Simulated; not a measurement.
# Hf (Im-3m) in the unnamed code: further runs

The runs below take Hf through relaxation of cell and atoms, single point, with HSE06, HSE03, HSEsol.

Program: the unnamed code. These are calculated values, not measurements. Logs are shortened: lines on timing, memory, paths and dates and some standing lists are left out, and cuts for length are marked.

## (1) The crystal as given

Symmetry: Im-3m, No. 229, cubic system. Conventional cell: a = 3.610 Å, b = 3.610 Å, c = 3.610 Å, α = 90.00°, β = 90.00°, γ = 90.00°. Hf (site symmetry m-3m) has 8 Hf at 3.13 Å as nearest neighbours.

This isn't the form of Hf at room conditions, which is hcp.

## (2) Relaxation of cell and atoms, HSE06

Input file input:

```
crystal:
  lattice:
    - [-1.805, 1.805, 1.805]
    - [1.805, -1.805, 1.805]
    - [1.805, 1.805, -1.805]
  atoms:
    - { symbol: Hf, position: [0.0, 0.0, 0.0] }
hamiltonian:
  xc: hse06
  pseudopotentials: { kind: paw }
kpoints:
  mp_grid: { grid: [5, 5, 5] }
scf:
  occupations: { method: fermi_dirac, width: 0.05 }
output:
  forces: true
  stress: true
  eigenvalues: true
relax:
  f_tol: 0.01
  max_steps: 40
  cell: { stress_tol: 0.05 }
```

Potentials or basis: unnamed-code PAW.

The program printed:

```text
GPUs: using 1 of 1 available (devices: 1).
Engine: dft, x86_64-unknown-linux-gnu
Pseudopotentials: kind: paw
Pseudopotential: Hf, paw, valence charge 26, recommended cutoff 420 eV (normal), Hf.paw
Functional definition: HSE06
  parameter a = 0.25
  parameter omega = 0.11/bohr
  exchange = pbe_x - a*pbe_x_sr(omega) + a*exact_x_sr(omega)
  correlation = pbe_c
device memory: the entry about to start is reckoned to put 0.4 GiB on a device that reports 60.3 GiB free (of which the cap on the GPU budget leaves the run 18.0 GiB)
GPU FFT provider: cuFFT
GPU libraries: cuBLAS 13.8.2, cuFFT 12.4.0, cuSOLVER 12.3.4
Crystal: 1 atoms, lattice volume = 23.523 Å³
Basis set: ecut = 420 eV, 459 PW (Γ), exchange–correlation on 48×48×48 points (8 copies of the dense FFT grid, shifted against one another)
Bands: 17, of which v1, the nominal top of the filled ones, is band 13 counted from 1 (12 counted from 0)
Symmetry: 48 space group operations
Space group: Im-3m (ITA 229), of the structure as read, at distance tolerance 2.9e-5 Å
k-points: 10 of 125
Non-local potential: Hf, projectors of the file, l = 0: 3, l = 1: 2, l = 2: 2, l = 3: 3
PAW form: soft (Blöchl's): semilocal exchange-correlation on the pseudo side does not see the compensation charge
PAW frozen core: Hf, regenerated for the run's functional, and the local potential with it (the file was generated under x = pbe(κ = 0.804, μ = 0.2195149727645171), c = pbe(β = 0.06672455060314922))
PAW one-centre angular grid: Hf, 590 points (default); XC on 64 Gauss nodes
Initial density: superposition of atomic densities (neutral atoms: chi_scale 0, normalization atom), corrected by the library's trained network
Initial wavefunctions: pseudopotential atomic-orbital guess
GPU buffer pool allocated for 13824 grid points (all kernels)
GPU transforms: local potential and band sums: pruned to the plane-wave sphere, on 24×24×24
Functional: x = pbe(κ = 0.804, μ = 0.2195149727645171), c = pbe(β = 0.06672455060314922), warm-up for x = pbe(κ = 0.804, μ = 0.2195149727645171) + 0.25 (exact − pbe) at short range (hse, ω = 0.20786987370883472 Å⁻¹), c = pbe(β = 0.06672455060314922); HSE06 as pw.x's `hse` composes it (authors' and Libxc's form: `xc: wpbeh`)
SCF iter   1: F=—  HF=-15721.184261 eV  |F-HF|=—  |Δ(HF+E_count)|=         —  Δρ=2.75e-3  dr2=1.37e-3  ethr=1.77e-3  ⟨swp⟩=5.5  Hψ=603  notcnv=0
preconditioner: auto → none  [insulator: Δε(μ)=0.326 eV  Ē_g=18.445 eV  σ=0.050 eV  W_gap=0.66  n_scr=12 (ndim 8)  ℏωp=37.5 eV  f_vac=0.000  D(μ)=2.59/eV (n_scr^D=42)]
SCF iter   2: F=—  HF=-15721.184340 eV  |F-HF|=—  |Δ(HF+E_count)|=   7.92e-5  Δρ=1.60e-3  dr2=2.98e-4  ethr=5.28e-6  ⟨swp⟩=4.0  Hψ=525  notcnv=0
SCF iter   3: F=—  HF=-15721.184286 eV  |F-HF|=—  |Δ(HF+E_count)|=   5.39e-5  Δρ=4.69e-4  dr2=3.29e-5  ethr=1.15e-6  ⟨swp⟩=3.0  Hψ=413  notcnv=0
iter 4 solved again at ethr=4.17e-10 eV; its pass at ethr=1.27e-7 eV (dr2=1.08e-7 eV) is discarded
SCF iter   4: F=—  HF=-15721.184274 eV  |F-HF|=—  |Δ(HF+E_count)|=   1.26e-5  Δρ=3.77e-5  dr2=1.01e-7  ethr=4.17e-10  ⟨swp⟩=3.4  Hψ=798  notcnv=0
SCF iter   5: F=—  HF=-15721.184274 eV  |F-HF|=—  |Δ(HF+E_count)|=   1.24e-7  Δρ=1.28e-5  dr2=1.13e-8  ethr=3.87e-10  ⟨swp⟩=3.0  Hψ=434  notcnv=0
[... 264 lines left out ...]
SCF iter   2: F=-15721.311973 eV  HF=-15721.311973 eV  |F-HF|=1.82e-12  |Δ(HF+E_count)|=  5.64e-11  Δρ=3.93e-7  dr2=7.03e-12  ethr=1.00e-12  ⟨swp⟩=3.1  Hψ=339  notcnv=0
SCF 19 converged in 2 iterations: F = -15721.311973 eV  dr2 = 7.03e-12
  Residual-converged pass: ⟨swp⟩=4.3  Hψ=555  notcnv=0  max |occ|·‖R‖ = 9.6e-9 eV (tolerance 1.0e-8 eV)  dr2=7.09e-12  dr2_onsite=2.12e-12  max |Δocc| = 3.2e-13
hybrid outer 2: dexx = +2.439e-11 eV, tail = 2.97e-11 eV, Δε = 2.79e-5 eV (about 3.97e-6 eV left of the loop's levels)
relax step   5: F+E_penalty+E_count = -15721.31197270 eV  Δ(F+E_penalty+E_count) = +4.779e-4 eV  max|allowed force component| = 0.000e0 eV/Å  Δτ_max = 0.0000 Å  P = -0.024 GPa  Ω = 22.289 Å³  stress off target by 2.38e-2 GPa  SCF on the basis re-selected at this cell (its energy is not comparable with the rows above)  (7 SCF iters)
basis re-selected at this cell: Δ(F+E_penalty+E_count) = +4.779e-4 eV, ΔP = -0.023 GPa vs the last step (what re-selecting the basis moved, of the pressure what is left beyond the Pulay correction that the steps carried, after the strain that the cell walked since its last selection, with what the two solves' SCF thresholds leave and, on support functions, any second-order correction that the steps lacked; it is no measure of the basis error at this ecutwfc). This SCF's stress stands 2.38e-2 GPa from its target on what of the cell is left free (relax.cell.stress_tol is 5.00e-2 GPa) and its largest allowed force component is 0.00e0 eV/Å (relax.f_tol is 1.00e-2 eV/Å): within both
hybrid SCF converged: 2 outer / 7 inner (+0 warm-up), last move |dexx| = 2.44e-11 eV, tail = 2.97e-11 eV
Stability not checked: this state was not tested for a lower state beside it, because the functional holds exact exchange (a hybrid, or Hartree-Fock), whose exchange loop this test does not read (fock_operator; see scf.lower_state_search)
Free energy (F): -15721.311973 eV
Frozen-core exchange: fock
Harris-Foulkes:  -15721.311973 eV  (|F-HF|=1.82e-12)
Internal energy: -15721.294532 eV  (E = F + TS)
E sigma→0 (E₀):  -15721.303252 eV
Entropy (-TS):   -0.017441 eV (-17.441 meV/atom)
Fermi energy:    19.546607 eV
--- Per-component energies (eV) ---
  E_band       = -31.855900
  E_kinetic    = 420.399156
  E_local      = -5050.379091  (includes V_loc(G=0)·N_el)
  E_nonlocal   = -1259.487293
  E_hartree    = 2375.764640
  E_xc         = -236.230273
  E_vxc        = -209.276922  (∫ρ·V_xc dr)
  E_exx        = -114.405387  (= α·E_x^exact, valence–valence)
  E_paw        = -6862.710350  (= ΣΔE_a)
  E_vpaw       = 1544.169836  (= ΣTr[D̂ρ^β])
  E_aug_tail   = -0.000001  (compensation charges beyond the density's cutoff)
  E_ewald      = -4995.397955
  E_core_change = 1.152022  (= ΣΔE_core)
  E_smearing   = -0.017441  (= −TS)
  E_closure    = -0.000000  (closes the sum)
  Σ components = -15721.311973   (vs F -15721.311973, Δ=0.00e0)
--- Forces (eV/Å), atoms counted from 1 ---
  atom   1  Hf     0.00000000     0.00000000     0.00000000
  max |Σ_I F_I| component: 2.27e-24 eV/Å
--- Stress (GPa, compression-positive) ---
       -0.023838      -0.000000       0.000000
        0.000000      -0.023838       0.000000
        0.000000      -0.000000      -0.023838
  P = ⅓ Tr σ = -0.0238 GPa (-0.238 kbar)
--- Band table (eV; the first three rows and the last of 10) ---
  k-point 0: bands = ["-45.4527", "-12.2827", "-12.2827", "-12.2827", "4.6044", "4.6044", "4.6044", "4.6773", "4.6773", "4.6773", "4.7051", "11.5133", "21.7680", "21.7680", "21.7680", "24.6944", "24.6944"]
  k-point 1: bands = ["-45.4242", "-12.6292", "-12.3851", "-12.2848", "4.6111", "4.6219", "4.6224", "4.6617", "4.6650", "4.6723", "4.6903", "13.0522", "20.7583", "20.8613", "23.2674", "24.0311", "24.7221"]
  k-point 2: bands = ["-45.3777", "-13.1527", "-12.5461", "-12.2876", "4.6142", "4.6285", "4.6295", "4.6514", "4.6644", "4.6719", "4.6877", "15.4929", "19.4384", "20.0822", "24.5917", "25.3372", "27.0343"]
  k-point 9: bands = ["-45.3218", "-12.9281", "-12.8575", "-12.8575", "4.5988", "4.6343", "4.6417", "4.6417", "4.6713", "4.6766", "4.6766", "16.9442", "17.0302", "24.4039", "24.4039", "25.6443", "26.5519"]
--- Relaxed structure (4 steps of the walk, 4 accepted, 1 SCFs on fresh bases) ---
  F+E_penalty+E_count = -15721.31197270 eV   max|allowed force component| = 0.000e0 eV/Å   (the final SCF, on the basis selected at the relaxed cell)
  cell:  # Å, volume = 22.2892 Å³
    - [-1.7728758670338998, 1.7728758670338998, 1.7728758670338998]
    - [1.7728758670338998, -1.7728758670338998, 1.7728758670338998]
    - [1.7728758670338998, 1.7728758670338998, -1.7728758670338998]
  atoms:
    - { symbol: Hf, position: [0.0, 0.0, 0.0] }
```

It took 21 s on 1 × NVIDIA H100 80GB HBM3 with 2 threads of AMD EPYC 7R13 (Zen 3), shared host; peak memory 1.5 GiB.

What came out:

- Free energy: -15721.3120 eV
- Relaxed volume: 22.29 Å³/atom
- Relaxed cell: a = 3.071 Å, b = 3.071 Å, c = 3.071 Å, α = 109.47°, β = 109.47°, γ = 109.47°
- Space group after relaxing (to 0.05 Å): Im-3m (No. 229)
- Energy gained by relaxing: 6.7 meV/atom
- Ionic steps: 5
- Pressure after relaxing: 0.0 GPa
- Band gap on the k mesh: none (metal or under the smearing width)

The path:
| step | energy change (eV) | largest force (eV/Å) | volume (Å³) |
| --- | --- | --- | --- |
| 1 | 0.0000 | 0.0000 | 23.52 |
| 2 | -0.0071 | 0.0000 | 22.33 |
| 3 | -0.0071 | 0.0000 | 22.27 |
| 4 | -0.0071 | 0.0000 | 22.29 |
| 5 | -0.0067 | 0.0000 | 22.29 |

Final structure:
```xyz
1
Lattice="-1.7729 1.7729 1.7729 1.7729 -1.7729 1.7729 1.7729 1.7729 -1.7729" Properties=species:S:1:pos:R:3 pbc="T T T"
Hf    0.0000    0.0000    0.0000
```

Caveat: the k mesh is coarse (spacing up to 0.49 Å⁻¹), so the values aren't converged, least of all with exact exchange; the plane-wave basis is chosen anew once the cell has moved, so the energies of steps on either side of that aren't comparable; the PAW data sets come from PBE, with cores solved anew for the run's functional, which leaves a small shift of forces and pressure.

(Part 1 of 2 ends here.)
